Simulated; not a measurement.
# Searching the electronic states of LiNiPO4, part 2 of 2

How much does the result for LiNiPO4 depend on the starting moments? The same cell is run from several starts. We look at LiNiPO₄: the coordinates of a database entry, unrelaxed (space group Cmcm), with 14 atoms per cell. Source: COD entry 7222396.

DFT PBE+U, PAW, plane waves, scalar-relativistic; U − J = 2.5 eV on Ni d. Earlier steps stand in the parts before.

### 4 No spin polarisation

The input, input.yaml:

```yaml
crystal:
  lattice:
    - [2.679, -4.0636, 0.0]
    - [2.679, 4.0636, 0.0]
    - [0.0, 0.0, 6.1241]
  atoms:
    - { symbol: Li, position: [0.325, 0.675, 0.25] }
    - { symbol: Li, position: [0.675, 0.325, 0.75] }
    - { symbol: O, position: [0.754, 0.246, 0.044] }
    - { symbol: O, position: [0.246, 0.754, 0.544] }
    - { symbol: O, position: [0.246, 0.754, 0.956] }
    - { symbol: O, position: [0.754, 0.246, 0.456] }
    - { symbol: P, position: [0.6496, 0.3504, 0.25] }
    - { symbol: P, position: [0.3504, 0.6496, 0.75] }
    - { symbol: O, position: [0.761, 0.693, 0.25] }
    - { symbol: O, position: [0.239, 0.307, 0.75] }
    - { symbol: O, position: [0.693, 0.761, 0.75] }
    - { symbol: O, position: [0.307, 0.239, 0.25] }
    - { symbol: Ni, position: [0.0, 0.0, 0.0] }
    - { symbol: Ni, position: [0.0, 0.0, 0.5] }
hamiltonian:
  xc: pbe
  pseudopotentials: { kind: paw }
  hubbard: { sites: [{ species: Ni, l: d, u_eff: 2.5 }] }
basis:
  ecutwfc: 420
kpoints:
  mp_grid: { grid: [3, 3, 3] }
scf:
  occupations: { method: gaussian, width: 0.03 }
  lower_state_search: "off"
output:
  forces: true
  stress: true
```

Log (excerpt; [...] marks lines left out):

```text
[... 17 lines as in an earlier run ...]
Bands: 64, of which v1, the nominal top of the filled ones, is band 50 counted from 1 (49 counted from 0)
[... 12 lines as in an earlier run ...]
[...]
[... 2 lines as in an earlier run ...]
SCF iter   1: F=—  HF=-18171.502746 eV  |F-HF|=—  |Δ(HF+E_count)|=         —  Δρ=3.77e-1  dr2=1.59e2  ethr=3.10e-3  ⟨swp⟩=6.4  Hψ=2156  notcnv=0  defer=16
[...]
SCF iter  13: F=-18141.353316 eV  HF=-18141.353316 eV  |F-HF|=2.71e-9  |Δ(HF+E_count)|=   5.72e-8  Δρ=7.94e-6  dr2=1.68e-8  ethr=1.00e-10  ⟨swp⟩=5.0  Hψ=1764  notcnv=0
the last iteration of the SCF fills more bands at one k-point than at another: 49 at k=0 and 52 at k=1 (a band counts as filled where it holds over half of its capacity, the bands of one level by their mean; [...]
SCF converged after 13 iterations
Free energy (F): -18141.353316 eV
[...]
E sigma→0 (E₀):  -18141.349409 eV
Entropy (-TS):   -0.007815 eV (-0.558 meV/atom)
Fermi energy:    8.669272 eV
[...]
--- Forces (eV/Å), atoms counted from 1 ---
  atom   1  Li     0.00000000    -0.10096259    -0.00000000
  atom   2  Li     0.00000000     0.10096259     0.00000000
  atom   3  O      0.00000000    -1.19676466    -0.74854118
  atom   4  O      0.00000000     1.19676466    -0.74854118
  atom   5  O      0.00000000     1.19676466     0.74854118
  atom   6  O      0.00000000    -1.19676466     0.74854118
  atom   7  P      0.00000000    -0.82043918    -0.00000000
  atom   8  P      0.00000000     0.82043918     0.00000000
[...]
--- Stress (GPa, compression-positive) ---
       13.386251      -0.000000      -0.000000
       -0.000000       3.076654       0.000000
       -0.000000       0.000000       8.046745
  P = ⅓ Tr σ = 8.1699 GPa (81.699 kbar)
Occupation matrices written to <dir>
```

Run time: 5.1 s. Hardware: 4 threads of an Arm CPU, shared host; peak memory 0.56 GiB.

The state reached is non-magnetic (no spin polarisation), no gap on the k-mesh. It lies 232 meV/atom above the lowest state so far (step 3).

### 5 Spin on, no moments given (the program may seed its own), plain SCF

input.yaml: that of step 4 with these lines changed.

```diff
@@ -34 +34,3 @@
   stress: true
+magnetization:
+  spin_polarized: true
```

Log (excerpt; [...] marks lines left out):

```text
[... 4 lines as in an earlier run ...]
band count auto-derived: 66 (N_el = 100.0; filled up to band 50; 64 by the electrons, moments and atoms)
[... 29 lines as in an earlier run ...]
SCF iter   1: F=—  HF=-18173.188423 eV  |F-HF|=—  |Δ(HF+E_count)|=         —  Δρ=1.90e-1 (↑1.90e-1 ↓1.90e-1)  dr2=1.64e2  dr2_m=0.00e0  M=0.000 μB ∫|m|=0.000 μB  β_m=0.30  ethr=3.10e-3  ⟨swp⟩=6.2  Hψ=2246  notcnv=0  defer=22
[...]
[... 1 line as in an earlier run ...]
[...]
SCF iter  16: F=-18144.590127 eV  HF=-18144.590127 eV  |F-HF|=2.02e-8  |Δ(HF+E_count)|=   3.47e-7  Δρ=4.61e-6 (↑1.16e-6 ↓4.61e-6)  dr2=1.15e-8  dr2_m=5.68e-9  M=4.000 μB ∫|m|=4.091 μB  ethr=1.00e-10  ⟨swp⟩=4.1  Hψ=3464  notcnv=0
[...]
SCF converged after 16 iterations
Magnetization: 4.0000 μB (52.0000 up, 48.0000 down)
Absolute magnetization: 4.0880 μB (∫|ρ↑−ρ↓|, with the PAW one-centre terms)
Spin contamination: 0.0035 ħ² per cell (⟨S²⟩ above its minimum at these occupations)
[...]
Free energy (F): -18144.590127 eV
[...]
E sigma→0 (E₀):  -18144.590127 eV
Fermi energy:    8.567454 eV
[... 38 lines left out: energy terms, forces, stress ...]
Occupation matrices written to <dir>
```

It took 8.7 s on 4 threads of an Arm CPU, shared host; peak memory 0.63 GiB.

The run ends in the same state as step 2 (ferromagnetic); it took 16 iterations.

### 6 Parallel moments scaled by 0.1, plain SCF

input.yaml: that of step 5 with these lines changed.

```diff
@@ -18,4 +18,6 @@
     - { symbol: O, position: [0.307, 0.239, 0.25] }
-    - { symbol: Ni, position: [0.0, 0.0, 0.0] }
-    - { symbol: Ni, position: [0.0, 0.0, 0.5] }
+    - { symbol: Ni, position: [0.0, 0.0, 0.0], spin: 0.2 }
+    - { symbol: Ni, position: [0.0, 0.0, 0.5], spin: 0.2 }
+magnetization:
+  spin_polarized: true
 hamiltonian:
@@ -34,3 +36 @@
   stress: true
-magnetization:
-  spin_polarized: true
```

Log (excerpt; [...] marks lines left out):

```text
[... 17 lines as in an earlier run ...]
Bands: 65, of which v1, the nominal top of the filled ones, is band 50 counted from 1 (49 counted from 0)
[... 14 lines as in an earlier run ...]
Starting moments: Σ|m| = 0.4 μB on 2 of 14 sites
[... 2 lines as in an earlier run ...]
SCF iter   1: F=—  HF=-18173.159050 eV  |F-HF|=—  |Δ(HF+E_count)|=         —  Δρ=2.01e-1 (↑1.80e-1 ↓2.01e-1)  dr2=1.64e2  dr2_m=1.47e-1  M=0.059 μB ∫|m|=0.065 μB  β_m=0.30  ethr=3.10e-3  ⟨swp⟩=6.2  Hψ=4337  notcnv=0  defer=40
[...]
[... 1 line as in an earlier run ...]
[...]
spin-set hold released at iteration 7 (site moments contracting): the magnetisation degrees of freedom join the quasi-Newton model from the next iteration; the mixer history was flushed
[...]
SCF iter  18: F=-18144.590127 eV  HF=-18144.590127 eV  |F-HF|=9.44e-9  |Δ(HF+E_count)|=   2.40e-7  Δρ=6.84e-6 (↑2.47e-6 ↓6.84e-6)  dr2=7.38e-8  dr2_m=8.89e-9  M=4.000 μB ∫|m|=4.091 μB  ethr=8.79e-11  ⟨swp⟩=4.0  Hψ=3366  notcnv=0
[...]
SCF converged after 18 iterations
Magnetization: 4.0000 μB (52.0000 up, 48.0000 down)
Absolute magnetization: 4.0880 μB (∫|ρ↑−ρ↓|, with the PAW one-centre terms)
Spin contamination: 0.0035 ħ² per cell (⟨S²⟩ above its minimum at these occupations)
[...]
Free energy (F): -18144.590127 eV
[...]
E sigma→0 (E₀):  -18144.590127 eV
Fermi energy:    8.567484 eV
[... 38 lines left out: energy terms, forces, stress ...]
Occupation matrices written to <dir>
```

Run time: 11 s. Hardware: 4 threads of an Arm CPU, shared host; peak memory 0.63 GiB.

This is the state of step 2 again (ferromagnetic), after 18 iterations.

### 7 Moments +- scaled by 0.5, plain SCF

input.yaml: that of step 6 with these lines changed.

```diff
@@ -18,4 +18,4 @@
     - { symbol: O, position: [0.307, 0.239, 0.25] }
-    - { symbol: Ni, position: [0.0, 0.0, 0.0], spin: 0.2 }
-    - { symbol: Ni, position: [0.0, 0.0, 0.5], spin: 0.2 }
+    - { symbol: Ni, position: [0.0, 0.0, 0.0], spin: 1.0 }
+    - { symbol: Ni, position: [0.0, 0.0, 0.5], spin: -1.0 }
 magnetization:
```

Log (excerpt; [...] marks lines left out):

```text
[... 32 lines as in an earlier run ...]
Starting moments: Σ|m| = 2 μB on 2 of 14 sites
Starting magnetic order: altermagnet, d-wave, planar spin-momentum locking; spin-degenerate planes through Γ normal to [0 0 1], [1 -1 0] of the run's lattice
[... 2 lines as in an earlier run ...]
SCF iter   1: F=—  HF=-18172.451653 eV  |F-HF|=—  |Δ(HF+E_count)|=         —  Δρ=1.98e-1 (↑1.98e-1 ↓1.98e-1)  dr2=1.64e2  dr2_m=3.68e0  M=-0.000 μB ∫|m|=0.149 μB  β_m=0.30  ethr=3.10e-3  ⟨swp⟩=6.2  Hψ=5457  notcnv=0  defer=50
[...]
[... 1 line as in an earlier run ...]
[...]
spin-set hold released at iteration 6 (site moments contracting): the magnetisation degrees of freedom join the quasi-Newton model from the next iteration; the mixer history was flushed
[...]
SCF iter  18: F=-18144.607950 eV  HF=-18144.607950 eV  |F-HF|=8.59e-9  |Δ(HF+E_count)|=   7.30e-8  Δρ=3.91e-6 (↑3.82e-6 ↓3.91e-6)  dr2=4.98e-8  dr2_m=6.55e-9  M=0.000 μB ∫|m|=3.859 μB  ethr=1.00e-10  ⟨swp⟩=3.0  Hψ=5362  notcnv=0
[...]
SCF converged after 18 iterations
Magnetization: 0.0000 μB (50.0000 up, 50.0000 down)
Absolute magnetization: 3.8645 μB (∫|ρ↑−ρ↓|, with the PAW one-centre terms)
Spin contamination: 1.9875 ħ² per cell (⟨S²⟩ above its minimum at these occupations)
[...]
Free energy (F): -18144.607950 eV
[...]
E sigma→0 (E₀):  -18144.607950 eV
Fermi energy:    8.575705 eV
[... 38 lines left out: energy terms, forces, stress ...]
Occupation matrices written to <dir>
```

Run time: 13 s. Hardware: 4 threads of an Arm CPU, shared host; peak memory 0.66 GiB.

The run ends in the same state as step 3 (antiferromagnetic); it took 18 iterations.

### 8 A moment on one site alone, plain SCF

input.yaml: that of step 7 with these lines changed.

```diff
@@ -18,4 +18,4 @@
     - { symbol: O, position: [0.307, 0.239, 0.25] }
-    - { symbol: Ni, position: [0.0, 0.0, 0.0], spin: 1.0 }
-    - { symbol: Ni, position: [0.0, 0.0, 0.5], spin: -1.0 }
+    - { symbol: Ni, position: [0.0, 0.0, 0.0] }
+    - { symbol: Ni, position: [0.0, 0.0, 0.5], spin: 2.0 }
 magnetization:
```

Log (excerpt; [...] marks lines left out):

```text
[... 20 lines as in an earlier run ...]
Magnetic group: BNS 12.58 (UNI 65), of the structure as read, at distance tolerance 5.1e-5 Å
[... 11 lines as in an earlier run ...]
Starting moments: Σ|m| = 2 μB on 1 of 14 sites
[... 2 lines as in an earlier run ...]
SCF iter   1: F=—  HF=-18171.707367 eV  |F-HF|=—  |Δ(HF+E_count)|=         —  Δρ=2.51e-1 (↑1.48e-1 ↓2.51e-1)  dr2=1.63e2  dr2_m=7.64e0  M=0.261 μB ∫|m|=0.275 μB  β_m=0.30  ethr=3.10e-3  ⟨swp⟩=6.3  Hψ=5469  notcnv=0  defer=47
[...]
[... 1 line as in an earlier run ...]
[...]
spin-set hold released at iteration 7 (the charge has settled, or the pull on large starting moments outlasts its swing): the magnetisation degrees of freedom join the quasi-Newton model from the next iteration; the mixer history was flushed
[...]
SCF iter  22: F=-18144.607950 eV  HF=-18144.607950 eV  |F-HF|=1.19e-9  |Δ(HF+E_count)|=   4.24e-8  Δρ=1.20e-6 (↑1.20e-6 ↓9.65e-7)  dr2=2.49e-9  dr2_m=3.92e-10  M=0.000 μB ∫|m|=3.859 μB  ethr=1.55e-11  ⟨swp⟩=2.0  Hψ=3649  notcnv=0
[...]
SCF converged after 22 iterations
an eigenvalue changed by more than its tolerance at an iteration that met the thresholds in force, so the SCF went on 2 times, its first undamped step at iteration 20: the last check found none over its tolerance
Magnetization: 0.0000 μB (50.0000 up, 50.0000 down)
Absolute magnetization: 3.8645 μB (∫|ρ↑−ρ↓|, with the PAW one-centre terms)
Spin contamination: 1.9875 ħ² per cell (⟨S²⟩ above its minimum at these occupations)
[...]
Free energy (F): -18144.607950 eV
[...]
E sigma→0 (E₀):  -18144.607950 eV
Fermi energy:    8.575712 eV
[... 38 lines left out: energy terms, forces, stress ...]
Occupation matrices written to <dir>
```

Run time: 18 s. Hardware: 4 threads of an Arm CPU, shared host; peak memory 0.69 GiB.

This is the state of step 3 again (antiferromagnetic), after 22 iterations.

### 9 Parallel moments, Broyden mixing, no switch to direct minimisation

input.yaml: that of step 8 with these lines changed.

```diff
@@ -18,3 +18,3 @@
     - { symbol: O, position: [0.307, 0.239, 0.25] }
-    - { symbol: Ni, position: [0.0, 0.0, 0.0] }
+    - { symbol: Ni, position: [0.0, 0.0, 0.0], spin: 2.0 }
     - { symbol: Ni, position: [0.0, 0.0, 0.5], spin: 2.0 }
@@ -33,2 +33,4 @@
   lower_state_search: "off"
+  algorithm: density_mixing
+  mixing: { algorithm: broyden, beta: 0.3 }
 output:
```

Log (excerpt; [...] marks lines left out):

```text
[... 32 lines as in an earlier run ...]
Starting moments: Σ|m| = 4 μB on 2 of 14 sites
[... 2 lines as in an earlier run ...]
SCF iter   1: F=—  HF=-18170.229262 eV  |F-HF|=—  |Δ(HF+E_count)|=         —  Δρ=2.99e-1 (↑8.57e-2 ↓2.99e-1)  dr2=1.63e2  dr2_m=1.53e1  M=0.473 μB ∫|m|=0.501 μB  β_m=0.30  ethr=3.10e-3  ⟨swp⟩=6.6  Hψ=4546  notcnv=0  defer=20
[... 2 lines as in an earlier run ...]
[...]
[... 1 line as in an earlier run ...]
[...]
SCF iter  19: F=-18144.590127 eV  HF=-18144.590127 eV  |F-HF|=3.89e-9  |Δ(HF+E_count)|=   3.22e-7  Δρ=2.57e-6 (↑2.03e-6 ↓2.57e-6)  dr2=1.98e-8  dr2_m=2.21e-10  M=4.000 μB ∫|m|=4.091 μB  ethr=5.30e-11  ⟨swp⟩=4.0  Hψ=3188  notcnv=0
[...]
this state was not tested for a lower state beside it, because the mixer in use, unlike msr1, does not test its closes by its own steps (another_mixer; see scf.mixing.algorithm and scf.lower_state_search)
SCF converged after 19 iterations
Magnetization: 4.0000 μB (52.0000 up, 48.0000 down)
Absolute magnetization: 4.0880 μB (∫|ρ↑−ρ↓|, with the PAW one-centre terms)
Spin contamination: 0.0035 ħ² per cell (⟨S²⟩ above its minimum at these occupations)
[...]
Free energy (F): -18144.590127 eV
[...]
E sigma→0 (E₀):  -18144.590127 eV
Fermi energy:    8.567422 eV
[... 38 lines left out: energy terms, forces, stress ...]
Occupation matrices written to <dir>
```

Run time: 12 s. Hardware: 4 threads of an Arm CPU, shared host; peak memory 0.63 GiB.

This is the state of step 2 again (ferromagnetic), after 19 iterations.

### 10 Parallel moments, spin not held back in the first iterations, no switch to direct minimisation

input.yaml: that of step 9 with these lines changed.

```diff
@@ -34,3 +34,3 @@
   algorithm: density_mixing
-  mixing: { algorithm: broyden, beta: 0.3 }
+  mixing: { spin_hold: "off" }
 output:
```

Log (excerpt; [...] marks lines left out):

```text
[... 32 lines as in an earlier run ...]
Starting moments: Σ|m| = 4 μB on 2 of 14 sites
[... 2 lines as in an earlier run ...]
SCF iter   1: F=—  HF=-18170.240424 eV  |F-HF|=—  |Δ(HF+E_count)|=         —  Δρ=2.97e-1 (↑8.70e-2 ↓2.97e-1)  dr2=1.63e2  dr2_m=1.47e1  M=0.523 μB ∫|m|=0.583 μB  β_m=0.30  ethr=3.10e-3  ⟨swp⟩=6.6  Hψ=4532  notcnv=0  defer=24
[...]
[... 1 line as in an earlier run ...]
[...]
SCF iter  14: F=-18144.590127 eV  HF=-18144.590127 eV  |F-HF|=6.39e-8  |Δ(HF+E_count)|=   1.87e-7  Δρ=5.86e-6 (↑3.53e-6 ↓5.86e-6)  dr2=8.06e-8  dr2_m=2.52e-9  M=4.000 μB ∫|m|=4.091 μB  ethr=1.00e-10  ⟨swp⟩=3.0  Hψ=3963  notcnv=0
[...]
SCF converged after 14 iterations
Magnetization: 4.0000 μB (52.0000 up, 48.0000 down)
Absolute magnetization: 4.0880 μB (∫|ρ↑−ρ↓|, with the PAW one-centre terms)
Spin contamination: 0.0035 ħ² per cell (⟨S²⟩ above its minimum at these occupations)
[...]
Free energy (F): -18144.590127 eV
[...]
E sigma→0 (E₀):  -18144.590127 eV
Fermi energy:    8.567515 eV
[... 38 lines left out: energy terms, forces, stress ...]
Occupation matrices written to <dir>
```

It took 9.9 s on 4 threads of an Arm CPU, shared host; peak memory 0.63 GiB.

Nothing new: the 14 iterations lead to the state found in step 2 (ferromagnetic).

### 11 All ends together

```csv
step,iterations,state,moments of Ni13 Ni14 (μB),total (μB),gap (eV),pressure (GPa),above lowest (meV/atom)
2,14,2,1.66 1.66,4.00,2.38,9.2,1.3
3,15,1,1.65 -1.65,0.00,2.56,9.2,0.0
4,13,3,0.00 0.00,0.00,none,8.2,232
5,16,2,1.66 1.66,4.00,2.38,9.2,1.3
6,18,2,1.66 1.66,4.00,2.38,9.2,1.3
7,18,1,1.65 -1.65,0.00,2.56,9.2,0.0
8,22,1,-1.65 1.65,0.00,2.56,9.2,0.0
9,19,2,1.66 1.66,4.00,2.38,9.2,1.3
10,14,2,1.66 1.66,4.00,2.38,9.2,1.3
```

States are numbered from the lowest. Starts by step: 2 parallel moments, plain SCF; 3 opposed moments +-, plain SCF; 4 no spin polarisation; 5 spin on, no moments given (the program may seed its own), plain SCF; 6 parallel moments scaled by 0.1, plain SCF; 7 moments +- scaled by 0.5, plain SCF; 8 a moment on one site alone, plain SCF; 9 parallel moments, Broyden mixing, no switch to direct minimisation; 10 parallel moments, spin not held back in the first iterations, no switch to direct minimisation.

The 9 runs of this session took 98 s in all, from 5.1 s to 18 s each.

Decimal logarithm of the largest residual (eV) by iteration, counted through all cycles of a run (7 of the 9 runs):

```csv
iteration,step 2,step 3,step 4,step 5,step 6,step 8,step 9
1,2.2,2.2,2.2,2.2,2.2,2.2,2.2
2,1.1,1.0,1.6,1.2,1.2,1.1,1.1
3,0.5,0.6,0.6,0.9,0.8,0.8,0.5
4,0.1,0.2,0.4,1.1,-0.1,0.7,0.1
5,-0.4,-0.9,-0.5,0.3,0.6,0.2,-0.4
7,-1.5,-1.9,-1.9,-0.1,-0.7,0.3,-1.4
9,-3.5,-3.2,-3.7,-2.3,-1.7,-1.0,-3.0
11,-5.6,-5.1,-5.8,-3.4,-2.5,-2.5,-4.0
12,-6.7,-5.6,-6.8,-4.3,-3.1,-3.2,-4.7
14,-7.2,-5.9,-,-5.7,-4.2,-4.1,-5.9
16,-,-,-,-7.9,-6.0,-5.6,-6.5
18,-,-,-,-,-7.1,-6.3,-7.3
20,-,-,-,-,-,-7.8,-
22,-,-,-,-,-,-8.6,-
```

### 12 What came out

This closing draws on all 2 parts.

| quantity | value |
| --- | --- |
| distinct states | 3 from 9 converged runs |
| lowest state from plain starts | antiferromagnetic |
| its moments | Ni13 -1.65, Ni14 1.65 μB |
| total moment | 0.00 μB per cell |
| gap on the k-mesh | 2.56 eV |
| pressure | 9.2 GPa |
| largest force | 1.916 eV/Å |
| next state | ferromagnetic, 1.3 meV/atom higher |
| highest state | non-magnetic (no spin polarisation), 232 meV/atom higher |

In words: The 9 converged runs end in 3 distinct states. Switching spin polarisation off costs 232 meV/atom in free energy, smearing entropy included. The best ferromagnetic state lies 1.3 meV/atom above the best antiferromagnetic one. A lower state than any found can't be excluded. Forces or pressure are large in this cell, so the entry is far from the computed equilibrium and may be faulty or of a sample under other conditions, or the chosen U doesn't suit it.
